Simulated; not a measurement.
## How far is PAW off for NaTl?

```
Na Tl
1.0
     0.00000    3.73530    3.73530
     3.73530    0.00000    3.73530
     3.73530    3.73530    0.00000
Na Tl
2 2
Direct
  0.50000 0.50000 0.50000
  0.75000 0.75000 0.75000
  0.00000 0.00000 0.00000
  0.25000 0.25000 0.25000
```

Atom numbers follow the list: Na1, Na2, Tl3, Tl4.

The cell is a measured one (Crystallography Open Database entry 1541020); the temperature and pressure of the measurement aren't taken into account, and nothing was relaxed.

Spin–orbit coupling is left out, though it moves levels of the heavy atoms by tenths of an eV or more.

Methods: DFT, PBE, PAW with the program's default frozen-core files, scalar-relativistic; DFT, PBE, all-electron LAPW, scalar-relativistic.

For PAW: a Γ-centred 10×10×10 k mesh, Fermi–Dirac smearing of 0.05 eV, cutoff 420 eV, no spin polarisation. LAPW targets a basis error of 1 meV/atom. The runs share mesh, smearing and spin set-up. Plane-wave (PAW) pressures include the program's estimate of the Pulay term.

Stress and pressure are positive in compression.

Levels count from the Fermi level.

PAW results:

```csv
quantity,PAW
pressure (GPa),1.82
highest filled level at Γ (eV),-2.809
lowest empty level at Γ (eV),0.834
highest filled level at K (eV),-1.302
lowest empty level at K (eV),0.045
```

(1) What does full-potential LAPW give for the same quantities?

Results:

(1) 
| quantity | LAPW |
| --- | --- |
| pressure (GPa) | 1.83 |
| highest filled level at Γ (eV) | -2.808 |
| lowest empty level at Γ (eV) | 0.834 |
| highest filled level at K (eV) | -1.302 |
| lowest empty level at K (eV) | 0.046 |

Run times: of two timed runs behind this (inputs of 4 atoms), the shorter took 38 s of wall time and the longer 1.7 min, on one thread (processor not recorded). Launch command: `dft run input.yaml --threads 1 --pin off --max-ram 3072MiB --backend cpu --events-out ev --progress --plain --runs-dir out`. The program was a development build.
